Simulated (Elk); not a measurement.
## BaTe under changes of volume

One of the cells (40.445 Å³/atom); the others are scaled copies at fixed shape and fractional positions:

```xyz
2
Lattice="0.0000 3.4326 3.4326 3.4326 0.0000 3.4326 3.4326 3.4326 0.0000" Properties=species:S:1:pos:R:3 pbc="T T T"
Ba    0.0000    0.0000    0.0000
Te    3.4326    3.4326    3.4326
```

| Property | Result |
| --- | --- |
| Program | Elk 11.2.3 (patched build) |
| Functional | PBEsol |
| Potentials or basis | APW+lo converged |
| rgkmax | 10 |
| k mesh | 7 × 7 × 7 |
| Occupations | fermi-dirac, width 0.05 eV |
| Spin | no spin polarisation |

```tsv
volume (Å³/atom)	energy over the lowest point (meV/atom)	gap on the mesh (eV)
37.273	60.87	1.23
38.066	39.95	1.29
38.859	23.93	1.34
40.445	4.75	1.44
41.238	?	?
42.031	0.00	1.52
```

Problem. What does the run at 41.238 Å³/atom give?

Solution. Energy over the lowest point 0.79 meV/atom; gap on the mesh 1.48 eV.

Worked out: A Birch-Murnaghan fit of order 3 (a polynomial in V^(-2/3)) to the other rows has its minimum at 41.83 Å³/atom with B0 = V·E''(V) = 32 GPa and B' = 4.4. It gives 0.75 meV/atom at 41.238 Å³/atom, against the run's 0.79. A straight line through the other rows of the gap, of slope 2.41 eV per unit of ln V, gives 1.48 eV, against the run's 1.48.

Energies are extrapolated to zero smearing.

Caveats: spin-orbit coupling is left out, which moves the levels of the heavy elements; an odd mesh through Γ misses points on the zone boundary, where band edges often lie; some core charge leaks from the spheres.

Timing: 6 timed runs behind this (PBEsol equation of state; inputs of 2 atoms) needed 22 to 24 s of wall time each (median 23 s), on 4 threads of Arm Neoverse V2. Launch command: `OMP_NUM_THREADS=4 elk`. The hosts were shared, so the times are rough.
